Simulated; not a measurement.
## TiSi under changes of volume

One of the cells (14.684 Å³/atom); the others are scaled copies at fixed shape and fractional positions:

```
Ti Si
1.0
     3.79895    0.00000    0.00000
     0.00000    1.80670    2.13948
     0.00000   -1.80670    2.13948
Ti Si
1 1
Direct
  0.00000 0.04484 0.04484
  0.50000 0.55666 0.55666
```

The cell comes from a database or a generator and needn't be the stable form of this composition.

* Program: an electronic-structure code
* Functional: PBE0
* Potentials or basis: built-in PAW
* Cutoff: 420 eV (not typed: the program's choice for these potentials)
* k mesh: 4 × 6 × 6
* Occupations: fermi-dirac, width 0.05 eV
* Spin: no spin polarisation

| volume (Å³/atom) | energy over the lowest point (meV/atom) | pressure (GPa) | largest force (eV/Å) |
| --- | --- | --- | --- |
| 13.803 | 11.95 | 6.8 | 0.053 |
| 14.097 | 2.85 | 3.2 | 0.045 |
| 14.391 | 0.00 | 0.0 | 0.037 |
| 14.684 | 2.77 | -2.9 | 0.031 |
| 14.978 | ? | ? | ? |
| 15.272 | 21.60 | -7.8 | 0.019 |
| 15.566 | 37.98 | -10.0 | 0.014 |

Q: What does the run at 14.978 Å³/atom give?

A: Energy over the lowest point 9.37 meV/atom; pressure -5.5 GPa; largest force 0.024 eV/Å.

Worked out: A Birch-Murnaghan fit of order 3 (a polynomial in V^(-2/3)) to the other rows has its minimum at 14.40 Å³/atom with B0 = V·E''(V) = 144 GPa and B' = 3.5 at fixed shape and positions, which overstates the stiffness. It gives 9.91 meV/atom at 14.978 Å³/atom, against the run's 9.37, and -dE/dV = -5.3 GPa, against -5.5.

Energies are extrapolated to zero smearing.

Caveats: all runs use coarse meshes; the PAW data sets come from PBE, with cores solved anew for the run's functional, which leaves a small shift of forces and pressure; the thresholds are loose for stress.

Cost: 7 timed runs behind this (PBE0 single point; inputs of 2 atoms) needed 60 to 71 s of wall time each (median 67 s), on 2 threads of Intel Xeon at 2.5 GHz (Skylake/Cascade Lake). Launch command: `dft run input.yaml --threads 2 --pin off --max-ram 5632MiB --backend cpu --events-out ev --progress --plain --runs-dir out`. The hosts were shared, and the program was a development build.
